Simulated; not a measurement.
**HfPd: one candidate structure**

Aim: relax HfPd from this start, structure listed in a database for this formula (Cmcm, No. 63), and see where it ends.

Computed with an electronic-structure code (DFT PBE, scalar-relativistic, plane waves, PAW, unless a step's input says otherwise).

### 1 The starting structure

The structure is orthorhombic, space group Cmcm (No. 63). Conventional cell: a = 3.281 Å, b = 10.298 Å, c = 4.348 Å, α = 90.00°, β = 90.00°, γ = 90.00°. Around Hf (site symmetry m2m) lie 7 Pd at 2.76 to 2.90 Å. Pd (site symmetry m2m) has 7 Hf at 2.76 to 2.90 Å and 2 Pd at 2.85 Å as nearest neighbours.

Coordinates:

```cif
data_structure
_symmetry_space_group_name_H-M 'P 1'
_symmetry_Int_Tables_number 1
_cell_length_a 5.4040
_cell_length_b 5.4040
_cell_length_c 4.3485
_cell_angle_alpha 90.000
_cell_angle_beta 90.000
_cell_angle_gamma 144.657
_cell_volume 73.46
loop_
_atom_site_label
_atom_site_type_symbol
_atom_site_fract_x
_atom_site_fract_y
_atom_site_fract_z
_atom_site_occupancy
Hf1 Hf 0.85749 0.14251 0.75000 1
Hf2 Hf 0.14251 0.85749 0.25000 1
Pd1 Pd 0.58915 0.41085 0.75000 1
Pd2 Pd 0.41085 0.58915 0.25000 1
```

### 2 Quick check of gap, pressure and forces

The input, input.yaml:

```yaml
crystal:
  lattice:
    - [1.64046482, -5.149033025, 0.0]
    - [1.64046482, 5.149033025, 0.0]
    - [0.0, 0.0, 4.3485]
  atoms:
    - { symbol: Hf, position: [0.85748831, 0.14251169, 0.75] }
    - { symbol: Hf, position: [0.14251169, 0.85748831, 0.25] }
    - { symbol: Pd, position: [0.5891536, 0.4108464, 0.75] }
    - { symbol: Pd, position: [0.4108464, 0.5891536, 0.25] }
basis:
  ecutwfc: 420
kpoints:
  mp_grid: { grid: [6, 6, 4] }
hamiltonian:
  xc: pbe
scf:
  occupations: { method: gaussian, width: 0.1 }
  lower_state_search: "off"
output:
  forces: true
  stress: true
  eigenvalues: true
```

The run is started by

```
dft run input.yaml --threads 1 --pin off --max-ram 2560MiB --backend cpu --events-out ev --progress --plain --runs-dir out
```

Output:

```text
Warning: RAYON_NUM_THREADS=1 ignored (pool sized by the plan → 1); use --threads N
Engine: dft, aarch64-unknown-linux-gnu
Pseudopotentials: kind: paw
Pseudopotential: Hf, paw, valence charge 26, recommended cutoff 420 eV (normal), Hf.paw
Pseudopotential: Pd, paw, valence charge 18, recommended cutoff 420 eV (normal), Pd.paw
Functional definition: PBE
  parameter kappa = 0.804
  parameter beta = 0.06672455060314922
  exchange = pbe_x(kappa = kappa, mu = beta*pi^2/3)
  correlation = pbe_c(beta = beta)
Crystal: 4 atoms, lattice volume = 73.462 Å³
Basis set: ecut = 420 eV, 1427 PW (Γ), exchange–correlation on 80×80×60 points (8 copies of the dense FFT grid, shifted against one another)
Bands: 53, of which v1, the nominal top of the filled ones, is band 44 counted from 1 (43 counted from 0)
Symmetry: 8 space group operations
Space group: Cmcm (ITA 63), of the structure as read, at distance tolerance 4.2e-5 Å
k-points: 39 of 144
Non-local potential: Hf, projectors of the file, l = 0: 3, l = 1: 2, l = 2: 2, l = 3: 3
Non-local potential: Pd, projectors of the file, l = 0: 2, l = 1: 2, l = 2: 2, l = 3: 1
PAW form: soft (Blöchl's): semilocal exchange-correlation on the pseudo side does not see the compensation charge
PAW one-centre angular grid: Hf, 590 points (default); XC on 64 Gauss nodes
PAW one-centre angular grid: Pd, 590 points (default); XC on 64 Gauss nodes
Initial density: superposition of atomic densities (neutral atoms: chi_scale 0, normalization atom), corrected by the library's trained network
Initial wavefunctions: pseudopotential atomic-orbital guess
Functional: x = pbe(κ = 0.804, μ = 0.2195149727645171), c = pbe(β = 0.06672455060314922)
SCF iter   1: F=—  HF=-45391.078699 eV  |F-HF|=—  |Δ(HF+E_count)|=         —  Δρ=6.06e-3  dr2=2.13e-2  ethr=1.77e-3  ⟨swp⟩=5.9  Hψ=6832  notcnv=0  defer=2
preconditioner: auto → Kerker (q_TF=auto, 2.812 Å⁻¹)  [metal: Δε(μ)=0.072 eV  Ē_g=14.775 eV  σ=0.100 eV  W_gap=0.39  n_scr=26 (ndim 8)  ℏωp=35.7 eV  f_vac=0.000  D(μ)=2.33/eV (n_scr^D=12)]
SCF iter   2: F=—  HF=-45391.076547 eV  |F-HF|=—  |Δ(HF+E_count)|=   2.15e-3  Δρ=3.41e-3  dr2=8.89e-3  ethr=2.42e-5  ⟨swp⟩=1.2  Hψ=2391  notcnv=0  defer=3
SCF iter   3: F=—  HF=-45391.075132 eV  |F-HF|=—  |Δ(HF+E_count)|=   1.41e-3  Δρ=7.74e-4  dr2=9.19e-4  ethr=1.01e-5  ⟨swp⟩=2.5  Hψ=3006  notcnv=0  defer=3
SCF iter   4: F=—  HF=-45391.075051 eV  |F-HF|=—  |Δ(HF+E_count)|=   8.15e-5  Δρ=3.98e-4  dr2=1.50e-4  ethr=1.04e-6  ⟨swp⟩=2.0  Hψ=3615  notcnv=0  defer=3
SCF iter   5: F=—  HF=-45391.074897 eV  |F-HF|=—  |Δ(HF+E_count)|=   1.53e-4  Δρ=1.79e-4  dr2=2.66e-5  ethr=1.70e-7  ⟨swp⟩=2.1  Hψ=3628  notcnv=0  defer=3
SCF iter   6: F=—  HF=-45391.074883 eV  |F-HF|=—  |Δ(HF+E_count)|=   1.42e-5  Δρ=4.94e-5  dr2=1.64e-6  ethr=3.03e-8  ⟨swp⟩=2.1  Hψ=2634  notcnv=0  defer=3
SCF iter   7: F=-45391.074883 eV  HF=-45391.074883 eV  |F-HF|=3.24e-8  |Δ(HF+E_count)|=   3.35e-8  Δρ=9.54e-6  dr2=6.88e-8  ethr=1.14e-10  ⟨swp⟩=7.6  Hψ=9982  notcnv=0
SCF 1 converged in 7 iterations: F = -45391.074883 eV  dr2 = 6.88e-8
SCF converged after 7 iterations
Free energy (F): -45391.074883 eV
Harris-Foulkes:  -45391.074883 eV  (|F-HF|=3.24e-8)
Internal energy: -45391.062231 eV  (E = F + TS)
E sigma→0 (E₀):  -45391.068557 eV
Entropy (-TS):   -0.012652 eV (-3.163 meV/atom)
Fermi energy:    20.758247 eV
--- Per-component energies (eV) ---
  E_band       = -203.908147
  E_kinetic    = 1874.689873
  E_local      = -13671.207830  (includes V_loc(G=0)·N_el)
  E_nonlocal   = -2060.530039
  E_hartree    = 6211.064004
  E_xc         = -940.077516
  E_vxc        = -959.045543  (∫ρ·V_xc dr)
  E_paw        = -21352.821655  (= ΣΔE_a)
  E_vpaw       = 2190.062567  (= ΣTr[D̂ρ^β])
  E_aug_tail   = 0.000397  (compensation charges beyond the density's cutoff)
  E_ewald      = -15452.179466
  E_smearing   = -0.012652  (= −TS)
  E_closure    = 0.000000  (closes the sum)
  Σ components = -45391.074883   (vs F -45391.074883, Δ=0.00e0)
--- Forces (eV/Å), atoms counted from 1 ---
  atom   1  Hf    -0.00000000     0.04042833    -0.00000000
  atom   2  Hf     0.00000000    -0.04042833     0.00000000
  atom   3  Pd    -0.00000000     0.01147073     0.00000000
  atom   4  Pd     0.00000000    -0.01147073    -0.00000000
  max |Σ_I F_I| component: 1.73e-18 eV/Å
--- Stress (GPa, compression-positive) ---
        3.538383      -0.000000      -0.000000
       -0.000000       4.169066       0.000000
       -0.000000       0.000000       3.939385
  P = ⅓ Tr σ = 3.8823 GPa (38.823 kbar)
--- Band table (eV; the first three rows and the last of 39) ---
  k-point 0: bands = ["-64.7015", "-64.6898", "-41.7506", "-41.7385", "-30.5029", "-30.4258", "-30.4196", "-30.3699", "-30.3594", "-30.3452", "-10.4720", "-10.4453", "-10.3471", "-10.2804", "-10.2798", "-10.2411", "8.2787", "8.2804", "8.2852", "8.2859", "8.2979", "8.3030", "8.3055", "8.3143", "8.3164", "8.3168", "8.3209", "8.3223", "8.3274", "8.3320", "12.8011", "15.0255", "15.4701", "15.6497", "15.8146", "16.4380", "17.0565", "17.1594", "17.1966", "17.6874", "17.9874", "18.1484", "19.9650", "21.0570", "21.5733", "21.8232", "22.3244", "23.0290", "23.4672", "24.4753", "24.4784", "24.8375", "25.5688"]
  k-point 1: bands = ["-64.6997", "-64.6915", "-41.7491", "-41.7406", "-30.4965", "-30.4544", "-30.3939", "-30.3712", "-30.3572", "-30.3472", "-10.4712", "-10.4294", "-10.3699", "-10.2988", "-10.2770", "-10.2492", "8.2746", "8.2771", "8.2850", "8.2883", "8.2941", "8.2992", "8.3073", "8.3156", "8.3163", "8.3181", "8.3204", "8.3248", "8.3284", "8.3303", "13.4868", "15.0698", "15.5604", "15.9074", "16.2763", "16.7101", "16.8323", "16.8864", "17.3166", "17.6101", "17.6664", "18.4892", "19.4773", "20.7133", "21.1972", "21.2745", "22.2854", "22.3881", "22.9925", "24.0836", "24.7409", "25.0154", "25.1523"]
  k-point 2: bands = ["-64.6956", "-64.6956", "-41.7451", "-41.7451", "-30.4797", "-30.4797", "-30.3772", "-30.3772", "-30.3521", "-30.3521", "-10.4495", "-10.4495", "-10.3477", "-10.3477", "-10.2655", "-10.2655", "8.2724", "8.2724", "8.2874", "8.2874", "8.2936", "8.2936", "8.3127", "8.3127", "8.3155", "8.3155", "8.3262", "8.3262", "8.3282", "8.3282", "15.0039", "15.0039", "15.7534", "15.7534", "16.3671", "16.3671", "16.9579", "16.9579", "17.4577", "17.4577", "17.7427", "17.7427", "19.8862", "19.8862", "21.2849", "21.2849", "22.1909", "22.1909", "22.4661", "22.4661", "24.7105", "24.7105", "26.4165"]
  k-point 38: bands = ["-64.6956", "-64.6956", "-41.7454", "-41.7454", "-30.4786", "-30.4786", "-30.3767", "-30.3767", "-30.3521", "-30.3521", "-10.5017", "-10.5017", "-10.3060", "-10.3060", "-10.2647", "-10.2647", "8.2738", "8.2738", "8.2866", "8.2866", "8.2962", "8.2962", "8.3119", "8.3119", "8.3120", "8.3120", "8.3286", "8.3286", "8.3301", "8.3301", "15.7834", "15.7834", "15.9629", "15.9629", "16.4144", "16.4144", "16.8101", "16.8101", "16.8173", "16.8173", "17.6295", "17.6295", "19.0923", "19.0923", "21.3299", "21.3299", "22.8191", "22.8191", "23.0426", "23.0426", "24.4676", "24.4676", "24.7337"]
```

It took 8.4 s on 1 thread of Arm Neoverse V1, shared host; peak memory 0.42 GiB.

From the probe: pressure 3.9 GPa, largest force 0.04 eV/Å, gap on this mesh none (metal). By this gap the next run takes a mesh of 14×14×10.

(Part 1 of 2 ends here.)
